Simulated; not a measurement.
# Fe3Ge (Fm-3m): reference runs, part 2 of 2

Earlier steps stand in the parts before.

### 9 Single point, PBEsol, collinear spin, ferromagnetic start, 12.36 Å³/atom (volume scaled by 1.04)

Contents of input.yaml:

```yaml
crystal:
  lattice:
    - [0.0, 2.9134264198, 2.9134264198]
    - [2.9134264198, 0.0, 2.9134264198]
    - [2.9134264198, 2.9134264198, 0.0]
  atoms:
    - { symbol: Ge, position: [0.0, 0.0, 0.0] }
    - { symbol: Fe, position: [0.75, 0.75, 0.75], spin: 3.0 }
    - { symbol: Fe, position: [0.25, 0.25, 0.25], spin: 3.0 }
    - { symbol: Fe, position: [0.5, 0.5, 0.5], spin: 3.0 }
hamiltonian:
  xc: pbesol
  pseudopotentials: { kind: paw }
magnetization:
  spin_polarized: true
kpoints:
  mp_grid: { grid: [8, 8, 8] }
scf:
  occupations: { method: fermi_dirac, width: 0.05 }
output:
  forces: true
  stress: true
  eigenvalues: true
```

Potentials or basis: built-in PAW.

On the command line:

```sh
dft run input.yaml --threads 2 --pin off --max-ram 5632MiB --backend cpu --events-out ev --progress --plain --runs-dir out
```

Wall time 6.2 s (2 threads of Arm Neoverse V2, shared host); peak memory 0.45 GiB.

Results (log left out):

| Quantity | Value |
| --- | --- |
| Free energy | -17600.4114 eV |
| Pressure | -15.6 GPa |
| Band gap on the k mesh | none (metal or under the smearing width) |
| Net moment | 6.13 μB per cell |
| Absolute moment | 6.55 μB per cell |
| Site moments | Ge -0.06; Fe +1.85, +2.57 μB |

Caveat: the PAW data sets come from PBE, with cores solved anew for the run's functional, which leaves a small shift of forces and pressure.

### 10 Single point, PBEsol, collinear spin, ferromagnetic start, 12.60 Å³/atom (volume scaled by 1.06)

Edit input.yaml of step 9 so:

```diff
@@ -2,5 +2,5 @@
   lattice:
-    - [0.0, 2.9134264198, 2.9134264198]
-    - [2.9134264198, 0.0, 2.9134264198]
-    - [2.9134264198, 2.9134264198, 0.0]
+    - [0.0, 2.9319837763, 2.9319837763]
+    - [2.9319837763, 0.0, 2.9319837763]
+    - [2.9319837763, 2.9319837763, 0.0]
   atoms:
@@ -23 +23,5 @@
   eigenvalues: true
+  write_density: true
+  write_potential: true
+  elf: true
+  volumetric_format: npy
```

Potentials or basis: built-in PAW.

On the command line:

```sh
dft run input.yaml --threads 2 --pin off --max-ram 5632MiB --backend cpu --events-out ev --progress --plain --runs-dir out
```

Output:

```text
Warning: RAYON_NUM_THREADS=2 ignored (pool sized by the plan → 2); use --threads N
Engine: dft, aarch64-unknown-linux-gnu
Pseudopotentials: kind: paw
Pseudopotential: Ge, paw, valence charge 14, recommended cutoff 420 eV (normal), Ge.paw
Pseudopotential: Fe, paw, valence charge 16, recommended cutoff 420 eV (normal), Fe.paw
Functional definition: PBEsol
  exchange = pbesol_x
  correlation = pbesol_c
Crystal: 4 atoms, lattice volume = 50.410 Å³
Basis set: ecut = 420 eV, 965 PW (Γ), exchange–correlation on 60×60×60 points (8 copies of the dense FFT grid, shifted against one another)
Bands: 43, of which v1, the nominal top of the filled ones, is band 31 counted from 1 (30 counted from 0)
Symmetry: 48 space group operations
Space group: Fm-3m (ITA 225), of the structure as read, at distance tolerance 3.7e-5 Å
Magnetic group: BNS 225.116 (UNI 1618), of the structure as read, at distance tolerance 3.7e-5 Å
k-points: 29 of 512
Non-local potential: Ge, projectors of the file, l = 0: 2, l = 1: 2, l = 2: 3, l = 3: 1
Non-local potential: Fe, projectors of the file, l = 0: 3, l = 1: 2, l = 2: 3, l = 3: 1
PAW form: soft (Blöchl's): semilocal exchange-correlation on the pseudo side does not see the compensation charge
PAW frozen core: Ge, regenerated for the run's functional, and the local potential with it (the file was generated under x = pbe(κ = 0.804, μ = 0.2195149727645171), c = pbe(β = 0.06672455060314922))
PAW frozen core: Fe, regenerated for the run's functional, and the local potential with it (the file was generated under x = pbe(κ = 0.804, μ = 0.2195149727645171), c = pbe(β = 0.06672455060314922))
PAW one-centre angular grid: Ge, 590 points (default); XC on 64 Gauss nodes
PAW one-centre angular grid: Fe, 590 points (default); XC on 64 Gauss nodes
Initial density: superposition of atomic densities (chi_scale 0.1, normalization cell)
Starting moments: Σ|m| = 9 μB on 3 of 4 sites
Initial wavefunctions: pseudopotential atomic-orbital guess
Functional: x = pbesol(κ = 0.804, μ = 0.12345679012345678), c = pbesol(β = 0.046)
SCF iter   1: F=—  HF=-17599.169561 eV  |F-HF|=—  |Δ(HF+E_count)|=         —  Δρ=8.51e-2 (↑8.51e-2 ↓4.13e-2)  dr2=2.35e0  dr2_m=1.22e0  M=6.692 μB ∫|m|=6.959 μB  β_m=0.30  ethr=3.10e-3  ⟨swp⟩=5.4  Hψ=8112  notcnv=0  defer=13
Mixer restart at iter 1: flushing history
preconditioner: auto → Kerker (q_TF=auto, 2.824 Å⁻¹)  [metal: Δε(μ)=0.008 eV  Ē_g=13.426 eV  σ=0.050 eV  W_gap=0.04  n_scr=14 (ndim 8)  ℏωp=32.2 eV  f_vac=0.000  D(μ)=3.70/eV (n_scr^D=50)]
spin=Collinear: Kerker preconditioning applied to the charge; magnetization (m = ρ↑ − ρ↓) channel mixes plain (no charge-response kernel on spin).
SCF iter   2: F=—  HF=-17598.527046 eV  |F-HF|=—  |Δ(HF+E_count)|=   6.43e-1  Δρ=3.39e-2 (↑3.39e-2 ↓3.02e-2)  dr2=3.93e-1  dr2_m=3.66e-1  M=6.855 μB ∫|m|=7.168 μB  β_m=0.41  ethr=3.10e-3  ⟨swp⟩=2.6  Hψ=3896  notcnv=0  defer=187
SCF iter   3: F=—  HF=-17599.614584 eV  |F-HF|=—  |Δ(HF+E_count)|=    1.09e0  Δρ=2.39e-2 (↑1.71e-2 ↓2.39e-2)  dr2=2.22e-1  dr2_m=1.63e-1  M=6.653 μB ∫|m|=7.038 μB  β_m=0.70  ethr=6.34e-4  ⟨swp⟩=2.5  Hψ=3617  notcnv=0  defer=188
SCF iter   4: F=—  HF=-17600.335753 eV  |F-HF|=—  |Δ(HF+E_count)|=         —  Δρ=1.12e-2 (↑5.00e-3 ↓1.12e-2)  dr2=1.03e-1  dr2_m=2.08e-2  M=6.351 μB ∫|m|=6.801 μB  β_m=0.70  ethr=3.58e-4  ⟨swp⟩=3.0  Hψ=4282  notcnv=0  defer=188
Mixer restart at iter 4: flushing history
SCF iter   5: F=—  HF=-17600.320453 eV  |F-HF|=—  |Δ(HF+E_count)|=   1.53e-2  Δρ=6.54e-3 (↑6.54e-3 ↓5.12e-3)  dr2=2.05e-2  dr2_m=1.19e-2  M=6.295 μB ∫|m|=6.743 μB  β_m=0.85  ethr=1.66e-4  ⟨swp⟩=2.1  Hψ=3557  notcnv=0  defer=163
SCF iter   6: F=—  HF=-17600.318095 eV  |F-HF|=—  |Δ(HF+E_count)|=   2.36e-3  Δρ=4.51e-3 (↑4.51e-3 ↓3.39e-3)  dr2=2.37e-2  dr2_m=2.95e-4  M=6.287 μB ∫|m|=6.731 μB  β_m=0.69  ethr=3.31e-5  ⟨swp⟩=2.4  Hψ=4623  notcnv=0  defer=163
SCF iter   7: F=—  HF=-17600.311552 eV  |F-HF|=—  |Δ(HF+E_count)|=   6.54e-3  Δρ=1.95e-3 (↑1.95e-3 ↓1.40e-3)  dr2=3.60e-3  dr2_m=8.18e-5  M=6.271 μB ∫|m|=6.713 μB  β_m=0.78  ethr=3.31e-5  ⟨swp⟩=2.2  Hψ=4546  notcnv=0  defer=163
SCF iter   8: F=—  HF=-17600.312431 eV  |F-HF|=—  |Δ(HF+E_count)|=   8.79e-4  Δρ=5.98e-4 (↑5.21e-4 ↓5.98e-4)  dr2=4.26e-4  dr2_m=2.04e-6  M=6.285 μB ∫|m|=6.725 μB  β_m=0.68  ethr=5.81e-6  ⟨swp⟩=2.1  Hψ=3572  notcnv=0  defer=163
SCF iter   9: F=—  HF=-17600.312435 eV  |F-HF|=—  |Δ(HF+E_count)|=   3.46e-6  Δρ=2.28e-4 (↑2.28e-4 ↓1.74e-4)  dr2=2.27e-5  dr2_m=1.13e-5  M=6.292 μB ∫|m|=6.733 μB  β_m=0.84  ethr=6.88e-7  ⟨swp⟩=2.0  Hψ=3613  notcnv=0  defer=163
SCF iter  10: F=—  HF=-17600.312445 eV  |F-HF|=—  |Δ(HF+E_count)|=   1.06e-5  Δρ=1.30e-4 (↑1.30e-4 ↓1.16e-4)  dr2=1.91e-5  dr2_m=1.36e-7  M=6.291 μB ∫|m|=6.732 μB  β_m=0.70  ethr=3.66e-8  ⟨swp⟩=2.0  Hψ=4225  notcnv=0  defer=163
SCF iter  11: F=—  HF=-17600.312445 eV  |F-HF|=—  |Δ(HF+E_count)|=   6.10e-7  Δρ=4.19e-5 (↑3.49e-5 ↓4.19e-5)  dr2=2.27e-6  dr2_m=3.23e-8  M=6.293 μB ∫|m|=6.733 μB  β_m=0.80  ethr=3.08e-8  ⟨swp⟩=2.0  Hψ=3588  notcnv=0  defer=163
SCF iter  12: F=—  HF=-17600.312446 eV  |F-HF|=—  |Δ(HF+E_count)|=   1.74e-6  Δρ=1.74e-5 (↑8.13e-6 ↓1.74e-5)  dr2=7.32e-8  dr2_m=6.51e-8  M=6.294 μB ∫|m|=6.734 μB  β_m=0.90  ethr=3.65e-9  ⟨swp⟩=2.0  Hψ=3127  notcnv=0  defer=163
SCF iter  13: F=—  HF=-17600.312446 eV  |F-HF|=—  |Δ(HF+E_count)|=   6.59e-8  Δρ=6.22e-6 (↑4.64e-6 ↓6.22e-6)  dr2=5.01e-8  dr2_m=1.80e-9  M=6.294 μB ∫|m|=6.734 μB  β_m=0.95  ethr=1.18e-10  ⟨swp⟩=2.1  Hψ=3141  notcnv=0  defer=163
SCF iter  14: F=-17600.312446 eV  HF=-17600.312446 eV  |F-HF|=1.33e-8  |Δ(HF+E_count)|=   1.78e-9  Δρ=4.14e-6 (↑1.80e-6 ↓4.14e-6)  dr2=1.55e-8  dr2_m=9.72e-10  M=6.294 μB ∫|m|=6.734 μB  ethr=8.08e-11  ⟨swp⟩=9.9  Hψ=13714  notcnv=0
SCF 1 converged in 14 iterations: F = -17600.312446 eV  dr2 = 1.55e-8
SCF converged after 14 iterations
Magnetization: 6.2937 μB (34.1469 up, 27.8531 down)
Absolute magnetization: 6.7345 μB (∫|ρ↑−ρ↓|, with the PAW one-centre terms)
Spin contamination: 0.1084 ħ² per cell (⟨S²⟩ above its minimum at these occupations)
Per-site moments (μB) at R_I (Å): [(-0.0600431053042724, 1.0474086289258475), (1.9370251622661403, 1.0474086289258475), (1.9370251622661403, 1.0474086289258475), (2.582782388255513, 1.0474086289258475)]
Free energy (F): -17600.312446 eV
Harris-Foulkes:  -17600.312446 eV  (|F-HF|=1.33e-8)
Internal energy: -17600.284993 eV  (E = F + TS)
E sigma→0 (E₀):  -17600.298720 eV
Entropy (-TS):   -0.027454 eV (-6.863 meV/atom)
Fermi energy:    16.838286 eV
--- Per-component energies (eV) ---
  E_band       = -749.544231
  E_kinetic    = 1162.948097
  E_local      = -8403.562285  (includes V_loc(G=0)·N_el)
  E_nonlocal   = 1086.539778
  E_hartree    = 3568.026065
  E_xc         = -424.859026
  E_vxc        = -517.190526  (∫ρ·V_xc dr)
  E_paw        = -5989.225161  (= ΣΔE_a)
  E_vpaw       = -1214.342621  (= ΣTr[D̂ρ^β])
  E_aug_tail   = 0.002589  (compensation charges beyond the density's cutoff)
  E_ewald      = -8601.610591
  E_core_change = 1.455541  (= ΣΔE_core)
  E_smearing   = -0.027454  (= −TS)
  E_closure    = 0.000000  (closes the sum)
  Σ components = -17600.312446   (vs F -17600.312446, Δ=0.00e0)
--- Forces (eV/Å), atoms counted from 1 ---
  atom   1  Ge    -0.00000000     0.00000000     0.00000000
  atom   2  Fe     0.00000000     0.00000000     0.00000000
  atom   3  Fe     0.00000000    -0.00000000    -0.00000000
  atom   4  Fe     0.00000000    -0.00000000     0.00000000
  max |Σ_I F_I| component: 1.39e-17 eV/Å
--- Stress (GPa, compression-positive) ---
      -17.686101      -0.000000       0.000000
       -0.000000     -17.686101       0.000000
       -0.000000      -0.000000     -17.686101
  P = ⅓ Tr σ = -17.6861 GPa (-176.861 kbar)
--- Band table (eV; the first three rows and the last of 58) ---
  k-point 0 ↑: bands = ["-71.3326", "-70.6393", "-70.6307", "-37.5205", "-37.5205", "-37.5205", "-36.8563", "-36.8563", "-36.8563", "-36.8106", "-36.8106", "-36.8106", "-7.6703", "-7.6703", "-7.6703", "-7.6459", "-7.6459", "5.2643", "12.7104", "12.7104", "12.7104", "12.7562", "12.7562", "13.8733", "13.8733", "13.8733", "15.4346", "15.4346", "15.8613", "15.8613", "15.8613", "16.0707", "16.0707", "18.3916", "20.3143", "20.3143", "20.3143", "22.1714", "22.1714", "22.1714", "24.6263", "24.6263", "24.6263"]
  k-point 1 ↑: bands = ["-71.3324", "-70.6391", "-70.6311", "-37.5210", "-37.5210", "-37.5205", "-36.8544", "-36.8544", "-36.8530", "-36.8143", "-36.8119", "-36.8119", "-7.6705", "-7.6701", "-7.6701", "-7.6456", "-7.6456", "5.4509", "12.4356", "12.4883", "12.4883", "13.1047", "13.1047", "13.8287", "13.8560", "13.8560", "15.4124", "15.4124", "15.6205", "15.7161", "15.7161", "16.0954", "16.0954", "18.3125", "19.9654", "20.1431", "20.1431", "22.0443", "22.2530", "22.2530", "24.5785", "24.5785", "24.9401"]
  k-point 2 ↑: bands = ["-71.3320", "-70.6384", "-70.6322", "-37.5224", "-37.5224", "-37.5202", "-36.8492", "-36.8492", "-36.8452", "-36.8232", "-36.8159", "-36.8159", "-7.6711", "-7.6695", "-7.6695", "-7.6450", "-7.6450", "5.9776", "11.6813", "12.3769", "12.3769", "13.5036", "13.5036", "13.6598", "13.8685", "13.8685", "15.2789", "15.3046", "15.3046", "15.5002", "15.5002", "16.0439", "16.0439", "17.6895", "19.4132", "19.8914", "19.8914", "21.9111", "21.9111", "22.8393", "25.2706", "25.3123", "25.3123"]
  k-point 28 ↓: bands = ["-68.4194", "-68.4194", "-68.3407", "-34.7775", "-34.7262", "-34.7262", "-34.7026", "-34.6468", "-34.6467", "-34.5399", "-34.5399", "-34.5165", "-7.6825", "-7.6825", "-7.6782", "-7.6639", "-7.6607", "7.6851", "11.8022", "11.8022", "12.7331", "14.5810", "15.4076", "15.4076", "15.6635", "16.2797", "16.2797", "16.3929", "17.0968", "17.7713", "17.7807", "17.7807", "17.8987", "18.4752", "18.4752", "18.4799", "22.6087", "23.8302", "24.6395", "24.6395", "28.6959", "28.6959", "30.1706"]
```

v_z.tsv:

```text
# z_ang	v_es[eV]	v_tot_up[eV]	v_tot_dn[eV]
# format = dft-planar-average/11
# xc	pbesol
# density_cutoff_ev	1680
# datasets	Ge=:simpson_from_first_knot:soft:shift=-1170623	Fe=:simpson_from_first_knot:soft:shift=-844433
# lattice	0.000000000	2.931983776	2.931983776
# lattice	2.931983776	0.000000000	2.931983776
# lattice	2.931983776	2.931983776	0.000000000
# sites	4
# site	32	0.000000000	0.000000000	0.000000000
# site	26	4.397975664	4.397975664	4.397975664
# site	26	1.465991888	1.465991888	1.465991888
# site	26	2.931983776	2.931983776	2.931983776
0.000000	8.900957e0	-3.277930e0	-3.224729e0
0.138215	8.711179e0	-3.514921e0	-3.460947e0
0.276430	8.269049e0	-4.063539e0	-4.006024e0
0.414645	7.805962e0	-4.632795e0	-4.571445e0
0.552860	7.470908e0	-5.044857e0	-4.986089e0
0.691075	7.343226e0	-5.225372e0	-5.167028e0
[... 22 lines left out ...]
3.870021	8.269049e0	-4.063539e0	-4.006024e0
4.008236	8.711179e0	-3.514921e0	-3.460947e0
```

It took 6.9 s on 2 threads of Arm Neoverse V2, shared host; peak memory 0.45 GiB.

Results:

```yaml
Free_energy: -17600.3124 eV
Pressure: -17.7 GPa
Band_gap_on_the_k_mesh: none (metal or under the smearing width)
Net_moment: 6.29 μB per cell
Absolute_moment: 6.73 μB per cell
Site_moments: Ge -0.06; Fe +1.94, +2.58 μB
```

Caveat: the PAW data sets come from PBE, with cores solved anew for the run's functional, which leaves a small shift of forces and pressure.

### 11 Equation of state, PBEsol, collinear spin, ferromagnetic start

No new run: the results of the series are fitted here.

What came out:

- Equilibrium volume: 11.12 Å³/atom (rough: see the caveat)
- Bulk modulus: 206 GPa (rough)

Energy against volume, from the lowest point:
```
volume (Å³/atom)  energy (meV/atom)
          11.176               0.00
          11.414               4.10
          11.651              14.34
          11.889              29.06
          12.127              47.05
          12.365              68.55
          12.602              93.29
```

Caveat: the minimum lies near or beyond the end of the volumes run.

### 12 Overview

| task | cell | gap on the mesh (eV) | pressure (GPa) | moment (μB) |
| --- | --- | --- | --- | --- |
| single point | as given | none | -11.0 | 5.65 |
| single point | atoms moved at random, drawn with an rms of 0.05 Å | none | -10.9 | 5.65 |
| equation of state | as given | - | - | - |

Alike in all rows: level PBEsol; potentials or basis built-in PAW; spin collinear, ferromagnetic start; k mesh 8 × 8 × 8; cutoff (eV) 420; smearing fermi-dirac 0.05 eV.

Caveats: the PAW data sets come from PBE, with cores solved anew for the run's functional, which leaves a small shift of forces and pressure (some runs); the minimum lies near or beyond the end of the volumes run (some runs).

Total energies depend on the potentials used, so only differences within one code and one set of settings carry meaning.
